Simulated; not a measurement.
Computed with DFT PBE, scalar-relativistic, plane waves, PAW, and for the lanthanide a 4f-in-core norm-conserving potential. All cells share a 690 eV cutoff and Γ-centred k meshes spaced about 0.3 Å⁻¹ or finer (0.25 for metals, 2π included). No spin polarisation.

All energies are static (0 K, no zero-point motion).

Two relaxed structures of SmB2:

1.

```xyz
3
Lattice="3.3245 0.0000 0.0000 -1.6623 2.8791 0.0000 0.0000 0.0000 4.0192" Properties=species:S:1:pos:R:3 pbc="T T T"
Sm    0.0000    0.0000    0.0000
B     0.0000    1.9194    2.0096
B     1.6623    0.9597    2.0096
```

2.

```xyz
3
Lattice="-2.6448 2.6448 1.5906 2.6448 -2.6448 1.5906 2.6448 2.6448 -1.5906" Properties=species:S:1:pos:R:3 pbc="T T T"
Sm    0.0000    0.0000    0.0000
B     0.0000    2.6448    0.0000
B     2.6448    0.0000    0.0000
```

Question: Which is lower in energy, and by how much?

Answer: Cell 1 is lower, by 107 meV/atom. Cell 1 has the AlB2 type, space group P6/mmm (No. 191), 12.8 Å³/atom and no gap on its mesh; cell 2 has space group I4/mmm (No. 139), 14.8 Å³/atom and no gap. Counting B atoms around Sm (those within 1.25 times the shortest such distance or 1.15 times the sum of covalent radii, 1.27 where that leaves under three; a plus sign parts nearer from farther groups), cell 1 has Sm 12 and cell 2 has Sm 4+8. Cell 1 holds B–B nets (shortest 1.92 Å); cell 2 holds B–B chains (shortest 1.59 Å). The denser one is the lower, and pressure would at first widen the difference. In cell 1, Sm is surrounded by 12 B at 2.78 Å; B is surrounded by 3 B at 1.92 Å and 6 Sm at 2.78 Å. In cell 2, Sm is surrounded by 4 B at 2.64 Å, 8 B at 3.09 Å and 2 Sm at 3.18 Å; B has 2 B at 1.59 Å, 2 Sm at 2.64 Å and 4 Sm at 3.09 Å. Both come from trial cells of a structure search. Cell 1 has the structure into which a cell as deposited in COD relaxes.

With atoms moved at random, cell 1 came back. Cell 2 had no clear such test and can be a saddle point.

The lanthanide is trivalent by construction, without f bands, f moments or other valences.

Wall times, where recorded: PBE cell relaxation (4 runs, 3 atoms), 33 s to 2.5 min each on one thread; PBE phonon run, 4.7 min on 3 threads. They ran on Arm Neoverse V1. Launch command of the longest: `dft run input.yaml --threads 3 --pin off --max-ram 8448MiB --backend cpu --events-out ev --progress --plain --runs-dir out`. The times give a sense of scale, and aren't a controlled comparison. The hosts were shared, and the program was a development build.
